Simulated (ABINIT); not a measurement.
# FeB2 (P6/mmm) in ABINIT: further runs

Aim: see how the results for FeB2 move with the level of theory and the settings. Levels: LDA, PBEsol. Tasks: optical spectrum, phonons.

All numbers are computed with ABINIT 10.8.3 (patched build); they aren't measurements. Logs are shortened: lines on timing, memory, paths and dates and some standing lists are left out, and cuts for length are marked. The log counts tension as positive stress, the text compression.

### 1 Starting point

It takes space group P6/mmm (No. 191, hexagonal). Conventional cell: a = 3.045 Å, b = 3.045 Å, c = 3.035 Å, α = 90.00°, β = 90.00°, γ = 120.00°. Around Fe (site symmetry 6/mmm) lie 12 B at 2.32 Å. Around B (site symmetry -6m2) lie 3 B at 1.76 Å.

### 2 Optical spectrum, LDA, collinear spin, ferromagnetic start

Contents of run.abi:

```
# Datasets
ndtset 3

# Pseudopotentials
pp_dirpath "./"
pseudos "Fe.upf, B.upf"

# Structure
acell 3*1.0
rprim
     5.7542160495     0.0000000000     0.0000000000
    -2.8771080247     4.9832972777     0.0000000000
     0.0000000000     0.0000000000     5.7353187882
ntypat 2
znucl 26 5
natom 3
typat 1 2 2
xred
            0.0            0.0            0.0
            2/3            1/3            1/2
            1/3            2/3            1/2

# Plane-wave basis
ecut 46.0

# k points
ngkpt 12 12 10
nshiftk 1
shiftk 0.0 0.0 0.5
istwfk *1

# Exchange and correlation
ixc 7

# Bands and occupations
occopt 3
tsmear 0.05 eV

# Spin
nsppol 2
spinat
     0.0000000000     0.0000000000     3.0000000000
     0.0000000000     0.0000000000     0.0000000000
     0.0000000000     0.0000000000     0.0000000000

# SCF cycle
nstep 80

# Output
iomode 3
prteig 0
prtebands 0

# Dataset 1: ground state
nband1 16
tolvrs1 1.0e-12
prtden1 1
prtwf1 0
kptopt1 1

# Dataset 2: empty bands at fixed density
iscf2 -3
getden2 1
nband2 27
nbdbuf2 4
tolwfr2 1.0e-12
nstep2 120
prtden2 0
kptopt2 1

# Dataset 3: wave functions and velocity matrix elements in the full zone
optdriver3 8
wfk_task3 "wfk_optics_fullbz"
getwfk3 2
nband3 23
kptopt3 1
prtevk3 1
inclvkb3 2
```

Contents of optic.abi:

```
&FILES
 ddkfile_1 = 'runo_DS3_1_EVK.nc',
 ddkfile_2 = 'runo_DS3_2_EVK.nc',
 ddkfile_3 = 'runo_DS3_3_EVK.nc',
 wfkfile = 'runo_DS3_WFK.nc'
/
&PARAMETERS
 broadening = 0.001837,
 domega = 0.002,
 maxomega = 0.8,
 scissor = 0.000000,
 tolerance = 0.002
/
&COMPUTATIONS
 num_lin_comp = 2,
 lin_comp = 11,33,
 num_nonlin_comp = 0
/
```

Potentials or basis: PseudoDojo NC SR LDA v0.4.1 standard.

On the command line:

```bash
mpirun --bind-to none -np 4 abinit run.abi > log 2>&1
optic optic.abi > optic.log 2>&1
```

run.abo:

```text
.Version 10.8.3 of ABINIT
 DATASET    1 : space group P6/m m m (#191); Bravais hP (primitive hexag.)
================================================================================
 Values of the parameters that define the memory need for DATASET  1.
     intxc =       0    ionmov =       0      iscf =       7    lmnmax =       6
     lnmax =       6     mgfft =      36  mpssoang =       3    mqgrid =    3001
     natom =       3  nloc_mem =       1    nspden =       2   nspinor =       1
    nsppol =       2      nsym =      24    n1xccc =    2501    ntypat =       2
    occopt =       3   xclevel =       1
       mpw =        2477          nfft =       46656          nkpt =          95
================================================================================
================================================================================
[... 13 lines left out ...]
 DATASET    3 : space group P6/m m m (#191); Bravais hP (primitive hexag.)
================================================================================
 Values of the parameters that define the memory need for DATASET  3.
     intxc =       0    ionmov =       0      iscf =       7    lmnmax =       6
     lnmax =       6     mgfft =      36  mpssoang =       3    mqgrid =    3001
     natom =       3  nloc_mem =       1    nspden =       2   nspinor =       1
    nsppol =       2      nsym =      24    n1xccc =    2501    ntypat =       2
    occopt =       3   xclevel =       1
       mpw =        2477          nfft =       46656          nkpt =          95
================================================================================
================================================================================

--------------------------------------------------------------------------------
------------- Echo of variables that govern the present computation ------------
--------------------------------------------------------------------------------
 -outvars: echo values of preprocessed input variables --------
            acell      1.0000000000E+00  1.0000000000E+00  1.0000000000E+00 Bohr
              amu      5.58470000E+01  1.08110000E+01
             ecut      4.60000000E+01 Hartree
           getden1          0
           getden2          1
           getden3          0
           getwfk1          0
           getwfk2          0
           getwfk3          2
             iscf1          7
             iscf2         -3
             iscf3          7
              ixc           7
           jdtset        1    2    3
                       outvar_i_n : Printing only first  50 k-points.
         kptrlatt       12    0    0      0   12    0      0    0   10
          kptrlen      5.73531879E+01
            natom           3
            nband1         16
            nband2         27
            nband3         23
           nbdbuf1          0
           nbdbuf2          4
           nbdbuf3          0
           ndtset           3
            ngfft          36      36      36
             nkpt          95
           nspden           2
           nsppol           2
            nstep1         80
            nstep2        120
            nstep3         80
             nsym          24
           ntypat           2
                       prtocc : prtvol=0, do not print more k-points.
                       1.000000  1.000000  1.000000  1.000000  1.000000  1.000000
                       1.000000  1.000000  1.000000  1.000000  1.000000  0.000000
                       0.000000  0.000000  0.000000  0.000000
                       1.000000  1.000000  1.000000  1.000000  1.000000  1.000000
                       1.000000  1.000000  1.000000  1.000000  1.000000  0.000000
                       0.000000  0.000000  0.000000  0.000000
                       1.000000  1.000000  1.000000  1.000000  1.000000  1.000000
                       1.000000  1.000000  1.000000  1.000000  1.000000  0.000000
                       0.000000  0.000000  0.000000  0.000000
                       1.000000  1.000000  1.000000  1.000000  1.000000  1.000000
                       1.000000  1.000000  1.000000  1.000000  1.000000  0.000000
                       0.000000  0.000000  0.000000  0.000000
                       1.000000  1.000000  1.000000  1.000000  1.000000  1.000000
                       1.000000  1.000000  1.000000  1.000000  1.000000  0.000000
                       0.000000  0.000000  0.000000  0.000000
                       1.000000  1.000000  1.000000  1.000000  1.000000  1.000000
[... 574 lines left out ...]
                       0.000000  0.000000  0.000000  0.000000  0.000000  0.000000
                       0.000000  0.000000  0.000000  0.000000  0.000000
                       1.000000  1.000000  1.000000  1.000000  1.000000  1.000000
                       1.000000  1.000000  1.000000  1.000000  1.000000  0.000000
[... 356 lines left out ...]
 ------------------------------------------------------------------------------------------------------------
  Sum:                10.769396     8.755904     19.525301     2.013492
 Total magnetization (from the atomic spheres):                2.013492
 Total magnetization (exact up - dn):                          2.025992

================================================================================

 ----iterations are completed or convergence reached----

 Mean square residual over all n,k,spin=   47.681E-14; max=  99.982E-14
 reduced coordinates (array xred) for    3 atoms
       0.000000000000      0.000000000000      0.000000000000
       0.666666666667      0.333333333333      0.500000000000
       0.333333333333      0.666666666667      0.500000000000

 cartesian coordinates (angstrom) at end:
    1      0.00000000000000     0.00000000000000     0.00000000000000
    2      1.52249999897978     0.87901578424160     1.51749999896014
    3      0.00000000001764     1.75803156848320     1.51749999896014
 length scales=  1.000000000000  1.000000000000  1.000000000000 bohr
              =  0.529177210544  0.529177210544  0.529177210544 angstroms
 Eigenvalues (hartree) for nkpt=  95  k points, SPIN UP:
 kpt#   1, nband= 27, wtk=  0.00139, kpt=  0.0000  0.0000  0.0500 (reduced coord)
  -2.80420   -1.57827   -1.57004   -1.57004   -0.10577    0.26415    0.26564    0.26564
   0.33610    0.33862    0.33862    0.45862    0.45862    0.59568    0.59568    0.67181
   0.68397    0.78051    0.96482    1.18287    1.18287    1.27265    1.27265    1.29002
   1.29520    1.29520    1.38806
      occupation numbers for kpt#   1
   1.00000    1.00000    1.00000    1.00000    1.00000    1.00000    1.00000    1.00000
   1.00000    1.00000    1.00000    0.00000    0.00000    0.00000    0.00000    0.00000
   0.00000    0.00000    0.00000    0.00000    0.00000    0.00000    0.00000    0.00000
   0.00000    0.00000    0.00000
 prteigrs : prtvol=0 or 1, do not print more k-points.

 Eigenvalues (hartree) for nkpt=  95  k points, SPIN DOWN:
 kpt#   1, nband= 27, wtk=  0.00139, kpt=  0.0000  0.0000  0.0500 (reduced coord)
  -2.73114   -1.50281   -1.49526   -1.49526   -0.09939    0.30141    0.30141    0.30927
   0.35286    0.40052    0.40052    0.49873    0.49873    0.60426    0.60426    0.67297
   0.70907    0.78022    0.98815    1.18961    1.18961    1.29236    1.29236    1.30920
   1.30975    1.30975    1.39172
      occupation numbers for kpt#   1
   1.00000    1.00000    1.00000    1.00000    1.00000    1.00000    1.00000    1.00000
   1.00000    0.99999    0.99999    0.00000    0.00000    0.00000    0.00000    0.00000
   0.00000    0.00000    0.00000    0.00000    0.00000    0.00000    0.00000    0.00000
   0.00000    0.00000    0.00000
 prteigrs : prtvol=0 or 1, do not print more k-points.

--- !EnergyTerms
iteration_state     : {dtset: 2, }
comment             : Components of total free energy in Hartree
kinetic             :  6.16324527066665E+01
hartree             :  3.88114827044292E+01
xc                  : -2.00347233772099E+01
Ewald energy        : -8.45152341950585E+01
psp_core            :  2.88044629237852E+00
local_psp           : -1.22626773489806E+02
non_local_psp       : -7.30552168910499E+00
internal            : -1.31157871047705E+02
'-kT*entropy'       : -8.55339779432950E-04
total_energy        : -1.31158726387485E+02
...

--- !EnergyTermsDC
iteration_state     : {dtset: 2, }
comment             : '"Double-counting" decomposition of free energy'
band_energy         : -1.13279446167447E+01
Ewald energy        : -8.45152341950585E+01
psp_core            :  2.88044629237852E+00
xc_dc               : -3.81951390460804E+01
internal            : -1.31157871565505E+02
'-kT*entropy'       : -8.55339779432950E-04
total_energy_dc     : -1.31158726905284E+02
...

================================================================================
== DATASET  3 ==================================================================

--- !DatasetInfo
iteration_state: {dtset: 3, }
dimensions: {natom: 3, nkpt: 95, mband: 23, nsppol: 2, nspinor: 1, nspden: 2, mpw: 2477, }
cutoff_energies: {ecut:  46.0, pawecutdg:  -1.0, }
electrons: {nelect:   2.20000000E+01, charge:   0.00000000E+00, occopt:   3.00000000E+00, tsmear:   1.83746611E-03, }
meta: {optdriver: 8, wfk_task: 7, }
...

 mkfilename : getwfk/=0, take file _WFK from output of DATASET   2.

 Exchange-correlation functional for the present dataset will be:
  LDA: Perdew-Wang 92 LSD fit to Ceperley-Alder data - ixc=7
  J.P.Perdew and Y.Wang, PRB 45, 13244 (1992)

--------------------------------------------------------------------------------

 Computation of velocity matrix elements (DDK)

 Parameters extracted from the Abinit header:
    ecut:     46.0
    nkpt:    1440
    mband:   27
    nsppol:  2
    nspinor: 1
    useylm:  0
    inclvkb: 2
    bmin: 1, bmax: 27
    Computing diagonal and off-diagonal matrix elements
    Between band index bmin: 1, bmax: 27

== END DATASET(S) ==============================================================
================================================================================

 -outvars: echo values of variables after computation  --------
            acell      1.0000000000E+00  1.0000000000E+00  1.0000000000E+00 Bohr
           etotal1    -1.3115872691E+02
           etotal2    -1.3115872691E+02
           etotal3     0.0000000000E+00
            fcart1    -2.5590633785E-30 -1.0483043506E-29 -0.0000000000E+00
                       1.3892058340E-29  1.0412687510E-29 -0.0000000000E+00
                      -1.1332994962E-29  7.0355996802E-32 -0.0000000000E+00
            fcart3     0.0000000000E+00  0.0000000000E+00  0.0000000000E+00
                       0.0000000000E+00  0.0000000000E+00  0.0000000000E+00
                       0.0000000000E+00  0.0000000000E+00  0.0000000000E+00
            rprim      5.7542160495E+00  0.0000000000E+00  0.0000000000E+00
                      -2.8771080247E+00  4.9832972777E+00  0.0000000000E+00
                       0.0000000000E+00  0.0000000000E+00  5.7353187882E+00
           strten1     9.1869370031E-04  9.1869370054E-04  8.6182606672E-04
                       0.0000000000E+00  0.0000000000E+00 -1.8494774411E-13
           strten3     0.0000000000E+00  0.0000000000E+00  0.0000000000E+00
                       0.0000000000E+00  0.0000000000E+00  0.0000000000E+00
           xangst      0.0000000000E+00  0.0000000000E+00  0.0000000000E+00
                       1.5224999990E+00  8.7901578424E-01  1.5174999990E+00
                       1.7639016436E-11  1.7580315685E+00  1.5174999990E+00
             xred      0.0000000000E+00  0.0000000000E+00  0.0000000000E+00
                       6.6666666667E-01  3.3333333333E-01  5.0000000000E-01
                       3.3333333333E-01  6.6666666667E-01  5.0000000000E-01
 Calculation completed.
```

It took 2.8 min on 4 MPI ranks of Arm Neoverse V2, shared host; peak memory 4.8 GiB.

Results:

```yaml
Free_energy: -3569.0108 eV
Pressure: -26.5 GPa
Net_moment: 2.03 μB per cell
Site_moments: Fe +1.88; B +0.07 μB
```

Dielectric function (mean over the directions given):
| energy (eV) | real part | imaginary part |
| --- | --- | --- |
| 0.33 | 61.39 | 72.44 |
| 0.76 | 1.18 | 32.26 |
| 1.31 | -0.37 | 17.60 |
| 1.74 | 10.03 | 10.83 |
| 2.29 | 4.98 | 11.59 |
| 2.83 | 2.19 | 9.14 |
| 3.27 | 4.55 | 9.28 |
| 3.81 | 5.26 | 6.73 |
| 4.25 | 5.79 | 6.37 |
| 4.79 | 6.06 | 7.21 |
| 5.33 | 8.27 | 11.38 |
| 5.77 | 2.80 | 10.97 |
| 6.31 | 0.19 | 13.17 |
| 6.75 | -1.42 | 9.95 |
| 7.29 | -1.91 | 7.67 |
| 7.84 | -1.75 | 6.93 |
| 8.27 | -0.35 | 5.10 |
| 8.82 | 0.02 | 5.05 |
| 9.36 | 0.67 | 4.84 |
| 9.80 | -0.27 | 5.52 |
| 10.34 | -0.87 | 6.87 |
| 10.78 | -1.74 | 6.66 |
| 11.32 | -2.03 | 7.91 |
| 11.86 | -3.31 | 3.15 |
| 12.30 | -3.27 | 2.44 |
| 12.84 | -1.62 | 2.61 |
| 13.28 | -1.93 | 2.96 |
| 13.82 | -2.71 | 2.33 |
| 14.37 | -2.06 | 1.39 |
| 14.80 | -1.82 | 1.25 |
| 15.35 | -0.96 | 1.26 |
| 15.89 | -1.20 | 1.22 |
| 16.33 | -1.21 | 1.12 |
| 16.87 | -0.88 | 0.93 |
| 17.31 | -0.91 | 0.87 |
| 17.85 | -0.75 | 0.72 |
| 18.39 | -0.60 | 0.91 |
| 18.83 | -0.41 | 0.70 |
| 19.38 | -0.62 | 0.86 |
| 19.92 | -0.48 | 0.53 |

Caveat: the intraband (Drude) term is left out; spectra need much finer meshes, so this one isn't converged; independent-particle spectra lack excitons; so large a pressure means that the cell lies far from this level's equilibrium, or that cutoff or potentials fall short; a cell with one magnetic atom can't hold antiferromagnetic order, which such compounds often take.

(Part 1 of 2 ends here.)
